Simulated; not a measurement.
## Charge transition levels of the Al on the Si site in Si, term by term

The calculation used DFT PBE, scalar-relativistic, plane waves, PAW. Run with 420 eV cutoff, 2×2×2 k-mesh, Gaussian smearing of 0.01 eV, collinear spin in charge 0 alone.

Host crystal, relaxed:

```xyz
2
Lattice="0.0000 2.7350 2.7350 2.7350 0.0000 2.7350 2.7350 2.7350 0.0000" Properties=species:S:1:pos:R:3 pbc="T T T"
Si    1.3675    1.3675    1.3675
Si    0.0000    0.0000    0.0000
```

The Al on the Si site was set at (0.250, 0.250, 0.250) of the host cell, in a supercell of 16 sites (327 Å³), relaxed at fixed cell in each charge q. The host's Kohn–Sham gap is 0.61 eV and its static dielectric constant 13.0 (mean). For each charge: the supercell's free energy over the neutral one with q electrons exchanged at the valence band top, F(q) − F(0) + qE_v; the image-charge term; and the term that aligns the potential far from the defect with the host's.

```tsv
q	F(q) − F(0) + qE_v (eV)	image charge (eV)	alignment (eV)
+1	0.244	0.232	-0.215
0	0.000	0.000	0.000
-1	0.165	0.232	0.114
```

Problem. Add the terms and find the levels between neighbouring charges, ε(q/q′) = [A(q′) − A(q)]/(q − q′), with and without the two corrections.

Solution. A(q): 0.262 eV for +1, 0.000 eV for 0, 0.511 eV for -1.
```csv
level,corrected (eV over E_v),uncorrected (eV)
(+1/0),-0.26,-0.24
(0/-1),0.51,0.16
```

As a check, a point charge in a simple cubic cell of this volume has q²αe²/(2εL) = 0.228 q² eV (e² = 14.40 eV Å, α = 2.837, L = 6.89 Å); the shape of the real cell can change it somewhat. The term grows as q², so it pushes donor levels down and acceptor levels up. The program doubts the alignment for q = -1, so levels beside it are uncertain by about that term.

Problem. Which of these charges is lowest with the Fermi level at the valence band top, at mid-gap and at the conduction band bottom?

Solution. The line A(q) + qE_F that lies lowest gives the charge: 0 at E_F = 0.00 eV, 0 at E_F = 0.30 eV, -1 at E_F = 0.61 eV. (+1/0) falls outside this Kohn–Sham gap, so the change of charge isn't reached within it; the real gap is usually wider and may hold a localised level, while a level that comes from a carrier in the host's bands only marks the band edge and moves with it. In charge +1, 0 the cell has partly filled levels, from a carrier spread over the host's bands, a defect level that the small cell broadens into a band, or a degenerate defect level that the symmetric start can't split, so the levels beside it are doubtful. In charge +1 the extra carrier may sit in the host's bands, sampled away from their edge; a term of -0.26 eV would put the level beside it at that edge (it also undoes corrections that don't apply to a spread carrier) and isn't included above. Charges beyond those computed could lie lower near the band edges.

Problem. The neutral defect forms at 0.85 eV with atoms taken from and returned to the elements. What are the formation energies at those three Fermi levels, and what share of sites would hold the defect at 1200 K with E_F at mid-gap, if the host still stood at that temperature?

Solution. E_f = E_f(0) + A(q) + qE_F = 0.85, 0.85, 0.75 eV. In the dilute limit the share is exp(−E_f/k_BT) = exp(−0.849/0.1034) = 2.7×10⁻⁴, leaving out degeneracy and vibrational entropy. Both elements stand at their elemental potentials, a limit that the host or competing compounds often put out of reach. The small cell and the narrow Kohn–Sham gap leave errors of tenths of an eV or more, which change the share by orders of magnitude.

Cost: 4 runs of about 0.73 core-minutes in all, on Arm Neoverse V2 (shared hosts).